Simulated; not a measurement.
## Trial inputs on PtS₂

All trials start from this input:

```yaml
crystal:
  lattice:
    - [3.5431994758, 0.0, 0.0]
    - [-1.7715997379, 3.0685007567, 0.0]
    - [0.0, 0.0, 5.0388]
  atoms:
    - { symbol: Pt, position: [0.0, 0.0, 0.0] }
    - { symbol: S, position: [0.3333333333, 0.6666666667, 0.25] }
    - { symbol: S, position: [0.6666666667, 0.3333333333, 0.75] }
basis:
  ecutwfc: 420
kpoints:
  mp_grid: { grid: [6, 6, 4] }
hamiltonian:
  xc: pbe
scf:
  occupations: { method: gaussian, width: 0.1 }
output:
  forces: true
  stress: true
  eigenvalues: true
```

Command:

```bash
dft run input.yaml --threads 1 --pin off --max-ram 1331MiB --backend cpu --events-out ev --progress --plain --runs-dir out
```

The run converges in 7 SCF iterations on 24 irreducible k-points: pressure 2.40 GPa, largest force 0.334 eV/Å, gap on the sampled k-points 0.56 eV.

The inputs are trials, many of them unsound on purpose. Their numbers show the effect of the settings and aren't properties of the material. Each trial's input is given as a difference from the reference's; energies are extrapolated to zero smearing where there is one, and pressure is positive in compression.

Question: Trial 1:

```diff
 scf:
-  occupations: { method: gaussian, width: 0.1 }
+  occupations: { method: cold, width: 0.18 }
```

What does the program give?

Answer: The run converges in 11 SCF iterations on 24 irreducible k-points: the reference's energy to 0.01 meV per atom, pressure 2.40 GPa, largest force 0.334 eV/Å, gap on the sampled k-points 0.56 eV, smearing narrowed by the program to 0.0789 eV.

Question: Trial 2:

```diff
 kpoints:
-  mp_grid: { grid: [6, 6, 4] }
+  mp_grid: { grid: [6, 6, 4], shift: [0.48, 0.69, 0.48] }
```

How does this run end?

Answer: The run converges in 7 SCF iterations on 144 irreducible k-points: energy 1.30 meV per atom below the reference, pressure 2.37 GPa, largest force 0.326 eV/Å, gap on the sampled k-points 0.66 eV. It warns that the mesh lowers the symmetry.

Question: Trial 3:

```diff
-basis:
-  ecutwfc: 420
+basis: {}
 kpoints:
-  mp_grid: { grid: [6, 6, 4] }
+  mp_grid: { kspacing: 0.33 }
 hamiltonian:
+  hubbard: { sites: [{ species: Pt, l: d, u_eff: 7.8 }], projectors: atomic }
 scf:
-  occupations: { method: gaussian, width: 0.1 }
+  occupations: { method: cold, width: 0.0084 }
```

How does this run end?

Answer: The run converges in 7 SCF iterations on 28 irreducible k-points: pressure 0.56 GPa, largest force 0.464 eV/Å, gap on the sampled k-points 0.30 eV. Under a U the state reached may not be the lowest.

Question: Trial 4 (origin moved):

```diff
 crystal:
   atoms:
-    - { symbol: Pt, position: [0.0, 0.0, 0.0] }
-    - { symbol: S, position: [0.3333333333, 0.6666666667, 0.25] }
-    - { symbol: S, position: [0.6666666667, 0.3333333333, 0.75] }
+    - { symbol: Pt, position: [0.627, 0.465, 0.723] }
+    - { symbol: S, position: [0.9603333333, 1.1316666667, 0.973] }
+    - { symbol: S, position: [1.2936666667, 0.7983333333, 1.473] }
+  symmetry: { tolerance: 0.001 }
 kpoints:
-  mp_grid: { grid: [6, 6, 4] }
+  mp_grid: { kspacing: 1.2 }
 scf:
+  max_iter: 60
```

How does this run end?

Answer: The run converges in 7 SCF iterations on 4 irreducible k-points: energy 163 meV per atom below the reference, pressure -0.24 GPa, largest force 2.008 eV/Å, gap on the sampled k-points 1.20 eV.

Question: Trial 5:

```diff
 hamiltonian:
-  xc: pbe
+  xc: lda
 scf:
-  occupations: { method: gaussian, width: 0.1 }
+  occupations: { method: fixed }
```

How does this run end?

Answer: The run converges in 6 SCF iterations on 24 irreducible k-points: pressure -5.47 GPa, largest force 0.698 eV/Å, gap on the sampled k-points 0.45 eV.

Question: Trial 6:

```diff
 basis:
-  ecutwfc: 420
+  ecutwfc: "28 Ry"
 kpoints:
-  mp_grid: { grid: [6, 6, 4] }
+  mp_grid: { grid: [3, 3, 2] }
 hamiltonian:
-  xc: pbe
+  xc: hse
 scf:
-  occupations: { method: gaussian, width: 0.1 }
+  occupations: { method: cold, width: 0.19 }
+  mixing: { algorithm: msr1, ndim: 3, preconditioner: kerker_dos }
+  self_checks: high
+  max_iter: 64
```

How does this run end?

Answer: The program refuses the input:

```text
Error: YAML parse error: error: line 15 column 7: hamiltonian.xc: unknown variant `hse`, expected one of `lda`, `lda-pw`, `pw92`, `pbe`, `pbesol`, `rpbe`, `revpbe`, `blyp`, `pbe0`, `revpbe0`, `b3lyp`, `b3lyp5`, `hse06`, `wpbeh`, `hiss`, `lc_wpbe`, `cam_b3lyp`, `hf`, `r2scan` …
```

Next try, with these keys changed back:

```diff
 hamiltonian:
-  xc: hse
+  xc: pbe
```

The run converges in 7 SCF iterations on 6 irreducible k-points: energy 23.0 meV per atom below the reference, pressure 2.08 GPa, largest force 0.514 eV/Å. It warns that the cutoff lies under the recommended one, 420 eV for these potentials.

Wall time of the runs with 3 atoms in the input, where recorded: PBE+U single point, 4.4 s; PBE single point (5 runs), 2.6 to 29 s each; LDA single point, 8.6 s. They ran on one thread (processor not recorded). The times give a sense of scale, and aren't a controlled comparison. The program was a development build.
